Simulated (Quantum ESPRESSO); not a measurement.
# NdTe (Fm-3m) in Quantum ESPRESSO: single point with PBE

Aim: the single point of NdTe with PBE.

All numbers are computed with Quantum ESPRESSO 7.5; they aren't measurements. Logs are shortened: lines on timing, memory, paths and dates and some standing lists are left out, and cuts for length are marked.

## 1. Starting point

It takes space group Fm-3m (No. 225, cubic). Conventional cell: a = 6.262 Å, b = 6.262 Å, c = 6.262 Å, α = 90.00°, β = 90.00°, γ = 90.00°. Nd (site symmetry m-3m) is surrounded by 6 Te at 3.13 Å. Te (site symmetry m-3m) is surrounded by 6 Nd at 3.13 Å.

## 2. Single point, PBE, collinear spin, ferromagnetic start

File run.py:

```python
import numpy as np
from ase.calculators.espresso import Espresso, EspressoProfile
from ase.io import read

atoms = read('NdTe.xyz')
atoms.set_initial_magnetic_moments([3.0, 0.0])

input_data = {
    'control': {'calculation': 'scf', 'prefix': 'pwscf', 'outdir': './tmp', 'tprnfor': True, 'tstress': True, 'disk_io': 'nowf'},
    'system': {'ecutwfc': 55.0, 'ecutrho': 440.0, 'nbnd': 19, 'occupations': 'smearing', 'smearing': 'fd', 'degauss': 0.00367493, 'nspin': 2},
    'electrons': {'conv_thr': 4e-10, 'electron_maxstep': 120, 'mixing_beta': 0.3},
}
pseudopotentials = {'Te': 'Te_pbe_v1.uspp.F.UPF', 'Nd': 'Nd.paw.z_14.atompaw.wentzcovitch.v1.2.upf'}
profile = EspressoProfile(command='pw.x', pseudo_dir='pseudo')
dft = Espresso(profile=profile, input_data=input_data, pseudopotentials=pseudopotentials, kpts=(7, 7, 7), koffset=(0, 0, 0))
atoms.calc = dft

print(f'energy {atoms.get_potential_energy():.8f} eV')
print('forces (eV/A)')
print(np.round(atoms.get_forces(), 6))
print('stress (eV/A^3, Voigt)')
print(np.round(atoms.get_stress(), 8))
print(f'Fermi level {dft.get_fermi_level():.4f} eV')
```

File NdTe.xyz:

```xyz
2
Lattice="0.0000000000 3.1310000000 3.1310000000 3.1310000000 0.0000000000 3.1310000000 3.1310000000 3.1310000000 0.0000000000" Properties=species:S:1:pos:R:3 pbc="T T T"
Nd     0.0000000000      0.0000000000      0.0000000000
Te     3.1310000000      3.1310000000      3.1310000000
```

Potentials or basis: SSSP 1.3 efficiency PBE.

Started as:

```sh
OMP_NUM_THREADS=1 python run.py
```

What it wrote:

```text
energy -7674.87145365 eV
forces (eV/A)
[[ 0. -0.  0.]
 [-0.  0. -0.]]
stress (eV/A^3, Voigt)
[-0.02322847 -0.02322847 -0.02322847 -0.         -0.          0.        ]
Fermi level 10.7012 eV
```

espresso.pwi:

```text
&CONTROL
   calculation      = 'scf'
   tstress          = .true.
   tprnfor          = .true.
   outdir           = './tmp'
   prefix           = 'pwscf'
   disk_io          = 'nowf'
   pseudo_dir       = 'pseudo'
/
&SYSTEM
   nbnd             = 19
   ecutwfc          = 55.0
   ecutrho          = 440.0
   occupations      = 'smearing'
   degauss          = 0.00367493
   smearing         = 'fd'
   nspin            = 2
   starting_magnetization(1) = 3.0
   starting_magnetization(2) = 0.0
   ntyp             = 2
   nat              = 2
   ibrav            = 0
/
&ELECTRONS
   electron_maxstep = 120
   conv_thr         = 4e-10
   mixing_beta      = 0.3
/
&IONS
/
&CELL
/
&FCP
/
&RISM
/
ATOMIC_SPECIES
Nd  144.242 Nd.paw.z_14.atompaw.wentzcovitch.v1.2.upf
Te  127.6 Te_pbe_v1.uspp.F.UPF

K_POINTS automatic
7 7 7  0 0 0

CELL_PARAMETERS angstrom
0.00000000000000 3.13100000000000 3.13100000000000
3.13100000000000 0.00000000000000 3.13100000000000
3.13100000000000 3.13100000000000 0.00000000000000

ATOMIC_POSITIONS angstrom
Nd  0.0000000000 0.0000000000 0.0000000000  
Te  3.1310000000 3.1310000000 3.1310000000
```

espresso.pwo:

```text
This program is part of the open-source Quantum ESPRESSO suite
     for quantum simulation of materials; please cite
         "P. Giannozzi et al., J. Phys.:Condens. Matter 21 395502 (2009);
         "P. Giannozzi et al., J. Phys.:Condens. Matter 29 465901 (2017);
         "P. Giannozzi et al., J. Chem. Phys. 152 154105 (2020);
     in publications or presentations arising from this work. More details at

Warning: card &CELL ignored
Warning: card &FCP ignored
Warning: card &RISM ignored

     file Nd.paw.z_14.atompaw.wentzcovitch.v1.2.upf: wavefunction(s)  6S 0P 5D 0D 0F renormalized
     Message from routine setup:
     using ibrav=0 with symmetry is DISCOURAGED, use correct ibrav instead

     G-vector sticks info
     --------------------
     sticks:   dense  smooth     PW     G-vecs:    dense   smooth      PW
     Sum        2107    1069    313                64623    22995    3695

     Using Slab Decomposition

     bravais-lattice index     =            0
     lattice parameter (alat)  =       8.3675  a.u.
     unit-cell volume          =     414.2627 (a.u.)^3
     number of atoms/cell      =            2
     number of atomic types    =            2
     number of electrons       =        20.00
     number of Kohn-Sham states=           19
     kinetic-energy cutoff     =      55.0000  Ry
     charge density cutoff     =     440.0000  Ry
     scf convergence threshold =      4.0E-10
     mixing beta               =       0.3000
     number of iterations used =            8  plain     mixing
     Exchange-correlation= SLA  PW   PBE  PBE
                           (   1   4   3   4   0   0   0)

     celldm(1)=   8.367523  celldm(2)=   0.000000  celldm(3)=   0.000000
     celldm(4)=   0.000000  celldm(5)=   0.000000  celldm(6)=   0.000000

     crystal axes: (cart. coord. in units of alat)
               a(1) = (   0.000000   0.707107   0.707107 )
               a(2) = (   0.707107   0.000000   0.707107 )
               a(3) = (   0.707107   0.707107   0.000000 )

     reciprocal axes: (cart. coord. in units 2 pi/alat)
               b(1) = ( -0.707107  0.707107  0.707107 )
               b(2) = (  0.707107 -0.707107  0.707107 )
               b(3) = (  0.707107  0.707107 -0.707107 )

     PseudoPot. # 1 for Nd read from file:
     Nd.paw.z_14.atompaw.wentzcovitch.v1.2.upf
     Pseudo is Projector augmented-wave + core cor, Zval = 14.0
     Generated using ATOMPAW code
     Shape of augmentation charge: BESSEL
     Using radial grid of 1105 points,  8 beta functions with:
                l(1) =   0
                l(2) =   0
                l(3) =   1
                l(4) =   1
                l(5) =   2
                l(6) =   2
                l(7) =   3
                l(8) =   3
     Q(r) pseudized with 0 coefficients

     PseudoPot. # 2 for Te read from file:
     Te_pbe_v1.uspp.F.UPF
     Pseudo is Ultrasoft + core correction, Zval =  6.0
     Generated by new atomic code, or converted to UPF format
     Using radial grid of  891 points,  5 beta functions with:
                l(1) =   0
                l(2) =   0
                l(3) =   1
                l(4) =   1
                l(5) =   2
     Q(r) pseudized with  6 coefficients,  rinner =    1.800   1.800   1.800
                                                       1.800   1.800

     atomic species   valence    mass     pseudopotential
     Nd               14.00   144.24200     Nd( 1.00)
     Te                6.00   127.60000     Te( 1.00)

     Starting magnetic structure
     atomic species   magnetization
     Nd              0.214
     Te              0.000

     48 Sym. Ops., with inversion, found

   Cartesian axes

     site n.     atom                  positions (alat units)
         1        Nd     tau(   1) = (   0.0000000   0.0000000   0.0000000  )
         2        Te     tau(   2) = (   0.7071068   0.7071068   0.7071068  )

     number of k points=    20  Fermi-Dirac smearing, width (Ry)=  0.0037
                       cart. coord. in units 2pi/alat
        k(    1) = (   0.0000000   0.0000000   0.0000000), wk =   0.0029155
        k(    2) = (   0.1010153   0.1010153  -0.1010153), wk =   0.0233236
        k(    3) = (   0.2020305   0.2020305  -0.2020305), wk =   0.0233236
        k(    4) = (   0.3030458   0.3030458  -0.3030458), wk =   0.0233236
        k(    5) = (   0.2020305  -0.0000000   0.0000000), wk =   0.0174927
        k(    6) = (   0.3030458   0.1010153  -0.1010153), wk =   0.0699708
[... 12 lines left out ...]
        k(   19) = (  -0.1010153  -0.5050763   0.7071068), wk =   0.0699708
        k(   20) = (   0.0000000  -0.4040610   0.6060915), wk =   0.0699708

     Dense  grid:    64623 G-vectors     FFT dimensions: (  60,  60,  60)

     Smooth grid:    22995 G-vectors     FFT dimensions: (  40,  40,  40)

     Generating pointlists ...
     new r_m :   0.2917 (alat units)  2.4407 (a.u.) for type    1
     new r_m :   0.2917 (alat units)  2.4407 (a.u.) for type    2

     Initial potential from superposition of free atoms

     starting charge      19.9936, renormalised to      20.0000
     Starting wfcs are   36 randomized atomic wfcs

     Self-consistent Calculation

     iteration #  1     ecut=    55.00 Ry     beta= 0.30
     Davidson diagonalization with overlap
     ethr =  1.00E-02,  avg # of iterations =  2.1

     total energy              =    -563.84725306 Ry
     estimated scf accuracy    <       0.66750492 Ry
[... 41 lines left out ...]
     total magnetization       =     3.71 Bohr mag/cell
     absolute magnetization    =     3.81 Bohr mag/cell

     iteration #  6     ecut=    55.00 Ry     beta= 0.30
     Davidson diagonalization with overlap
     c_bands:  1 eigenvalues not converged
     ethr =  8.02E-06,  avg # of iterations =  8.4

     total energy              =    -564.09700256 Ry
     estimated scf accuracy    <       0.00131197 Ry

     total magnetization       =     3.72 Bohr mag/cell
     absolute magnetization    =     3.82 Bohr mag/cell
[... 168 lines left out ...]
     total magnetization       =     3.72 Bohr mag/cell
     absolute magnetization    =     3.82 Bohr mag/cell

     iteration # 24     ecut=    55.00 Ry     beta= 0.30
     Davidson diagonalization with overlap
     c_bands:  1 eigenvalues not converged
     ethr =  4.02E-12,  avg # of iterations =  2.8

     total energy              =    -564.09269676 Ry
     estimated scf accuracy    <          1.7E-09 Ry

     total magnetization       =     3.72 Bohr mag/cell
     absolute magnetization    =     3.82 Bohr mag/cell

     iteration # 25     ecut=    55.00 Ry     beta= 0.30
     Davidson diagonalization with overlap
     ethr =  4.02E-12,  avg # of iterations =  2.3

     Magnetic moment per site  (integrated on atomic sphere of radius R)
     atom   1 (R=0.292)  charge= 11.6844  magn=  3.4626
     atom   2 (R=0.292)  charge=  4.4255  magn= -0.0466

     End of self-consistent calculation

 ------ SPIN UP ------------

          k = 0.0000 0.0000 0.0000 (  2837 PWs)   bands (ev):

   -26.9209  -8.1557  -8.1557  -8.1557  -1.5944   8.6445   8.6445   8.6445
    10.5362  10.8065  10.8065  10.8065  10.9778  10.9778  10.9778  11.3435
    11.3435  11.3435  11.6970

          k = 0.1010 0.1010-0.1010 (  2818 PWs)   bands (ev):
[... 85 lines left out ...]
   -26.9013  -8.3795  -8.2847  -8.2407  -0.9574   6.9674   7.4767   7.9127
     9.7422  10.6349  10.6720  10.6929  10.6944  10.7289  10.9331  11.1072
    13.4290  14.1054  14.2004

          k = 0.4041 0.2020 0.0000 (  2857 PWs)   bands (ev):

   -26.9075  -8.3793  -8.2373  -8.1878  -0.8297   6.2194   7.4671   7.7107
    10.2772  10.6342  10.6614  10.6857  10.7193  10.7399  10.8417  11.4815
    12.9152  13.5344  13.6658

          k =-0.2020-0.4041 0.6061 (  2854 PWs)   bands (ev):
[... 13 lines left out ...]
   -26.9017  -8.3441  -8.3321  -8.2428  -0.7661   6.6433   7.1212   7.3481
    10.4464  10.5604  10.6733  10.6841  10.6961  10.7295  10.8271  11.9485
    12.8563  13.7092  14.2206

 ------ SPIN DOWN ----------

          k = 0.0000 0.0000 0.0000 (  2837 PWs)   bands (ev):

   -25.2921  -6.9069  -6.9069  -6.9069  -1.5554   8.8846   8.8846   8.8846
    11.5151  11.5151  11.5151  12.2311  12.2311  12.7140  13.1338  13.1351
    13.1351  13.1351  13.6025

          k = 0.1010 0.1010-0.1010 (  2818 PWs)   bands (ev):
[... 85 lines left out ...]
   -25.2686  -7.1691  -7.0631  -7.0060  -0.9573   7.2045   7.6854   8.0837
    10.3181  12.9096  12.9806  13.0267  13.0483  13.0757  13.1646  13.3439
    14.1168  14.5559  14.8906

          k = 0.4041 0.2020 0.0000 (  2857 PWs)   bands (ev):

   -25.2759  -7.1887  -7.0025  -6.9429  -0.7756   6.4239   7.6231   7.9252
    11.2148  12.7994  12.8097  12.8690  13.0529  13.0619  13.1348  13.3694
    13.7273  14.3579  14.3933

          k =-0.2020-0.4041 0.6061 (  2854 PWs)   bands (ev):
[... 13 lines left out ...]
   -25.2690  -7.1389  -7.1136  -7.0110  -0.7429   6.8406   7.3539   7.5346
    11.7561  12.4537  12.9697  12.9986  13.0710  13.0784  13.0986  13.4745
    13.8601  14.3357  14.9972

     the Fermi energy is    10.7012 ev

!    total energy              =    -564.09269676 Ry
     estimated scf accuracy    <          5.4E-11 Ry
     smearing contrib. (-TS)   =      -0.01197290 Ry
     internal energy E=F+TS    =    -564.08072386 Ry

     The total energy is F=E-TS. E is the sum of the following terms:
     one-electron contribution =     -29.16612911 Ry
     hartree contribution      =      29.02886236 Ry
     xc contribution           =     -28.87207457 Ry
     ewald contribution        =    -105.35909192 Ry
     one-center paw contrib.   =    -429.71229062 Ry

     total magnetization       =     3.72 Bohr mag/cell
     absolute magnetization    =     3.82 Bohr mag/cell

     convergence has been achieved in  25 iterations

     Forces acting on atoms (cartesian axes, Ry/au):

     atom    1 type  1   force =     0.00000000   -0.00000000    0.00000000
     atom    2 type  2   force =    -0.00000000    0.00000000   -0.00000000

     Total force =     0.000000     Total SCF correction =     0.000000

     Computing stress (Cartesian axis) and pressure

          total   stress  (Ry/bohr**3)                   (kbar)     P=       37.22
   0.00025299  -0.00000000   0.00000000           37.22       -0.00        0.00
  -0.00000000   0.00025299   0.00000000           -0.00       37.22        0.00
   0.00000000   0.00000000   0.00025299            0.00        0.00       37.22

=------------------------------------------------------------------------------=
   JOB DONE.
=------------------------------------------------------------------------------=
```

Run time: 3.3 min. Hardware: 1 thread of Arm Neoverse V1, shared host; peak memory 0.69 GiB.

Results:

- Free energy: -7674.8721 eV
- Pressure: 3.7 GPa
- Band gap on the k mesh: none (metal or under the smearing width)
- Net moment: 3.72 μB per cell
- Absolute moment: 3.82 μB per cell
- Site moments: Nd +3.46; Te -0.05 μB
- Valence electrons inside the program's atomic spheres: Nd 11.68; Te 4.43

Levels at points of the mesh, in eV from the Fermi level:
Spin up:
| k point | band 8 | band 9 | band 10 | band 11 | band 12 | band 13 | band 14 | band 15 | band 16 | band 17 |
| --- | --- | --- | --- | --- | --- | --- | --- | --- | --- | --- |
| (0.00, 0.00, 0.00) | -2.06 | -0.17 | 0.11 | 0.11 | 0.11 | 0.28 | 0.28 | 0.28 | 0.64 | 0.64 |
Spin down:
```tsv
k point	band 4	band 5	band 6	band 7	band 8	band 9	band 10	band 11	band 12	band 13
(0.00, 0.00, 0.00)	-17.61	-12.26	-1.82	-1.82	-1.82	0.81	0.81	0.81	1.53	1.53
```

Caveat: the magnetic or orbital state may not be the lowest; spin-orbit coupling is left out, which moves the levels of the heavy elements; without U or exact exchange the f levels are misplaced, which can close gaps and shift moments and volumes. The state reached can hang on the start; a lower one may exist.

## 3. The reference run

An earlier run on the cell as given: functional PBE; potentials or basis SSSP 1.3 efficiency PBE; cutoff 748 eV; density cutoff 5987 eV; k mesh 7 × 7 × 7; occupations fermi-dirac, width 0.05 eV; collinear spin, ferromagnetic start; starting moments [3.0, 0.0] μB.

- Pressure: 3.7 GPa
- Band gap on the k mesh: none (metal or under the smearing width)
- Net moment: 3.72 μB per cell
- Absolute moment: 3.82 μB per cell
- Site moments: Nd +3.46; Te -0.05 μB
- Valence electrons inside the program's atomic spheres: Nd 11.68; Te 4.43
